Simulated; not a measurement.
The system is Ir.

```
Ir
1.0
     0.00000    1.91560    1.91560
     1.91560    0.00000    1.91560
     1.91560    1.91560    0.00000
Ir
1
Direct
  0.00000 0.00000 0.00000
```

Base run:

```yaml
Program: an electronic-structure code
Functional: PBEsol
Potentials_or_basis: all-electron LAPW, inner shells corrected to Dirac's equation
Cutoff: 284 eV (chosen from the basis error)
Basis_error_allowed: 0.001 eV/atom
k_mesh: 12 × 12 × 12
Occupations: fermi-dirac, width 0.05 eV
Spin: no spin polarisation
```

Its results: pressure -0.5 GPa.

Task: After a change of settings the same cell gave: pressure 36.9 GPa. Which change was it?
A. potentials or basis from all-electron LAPW, inner shells corrected to Dirac's equation to all-electron LAPW, non-relativistic
B. potentials or basis from all-electron LAPW, inner shells corrected to Dirac's equation to all-electron LAPW, scalar-relativistic
C. potentials or basis from all-electron LAPW, inner shells corrected to Dirac's equation to all-electron PAW datasets made for the crystal

Result: A.

Caveats: the pressure on the cell as given is tens of GPa (some runs); relativity is left out, which matters for the heavier elements (some runs).

The runs don't all hold the same shells in valence.

Timing: 4 timed runs behind this (PBEsol band structure) needed 7.8 to 12 s of wall time each, on one thread of Arm Neoverse V1. Launch command: `dft run input.yaml --threads 1 --pin off --max-ram 3072MiB --backend cpu --events-out ev --progress --plain --runs-dir out`. The hosts were shared, so the times are rough. The program was a development build.
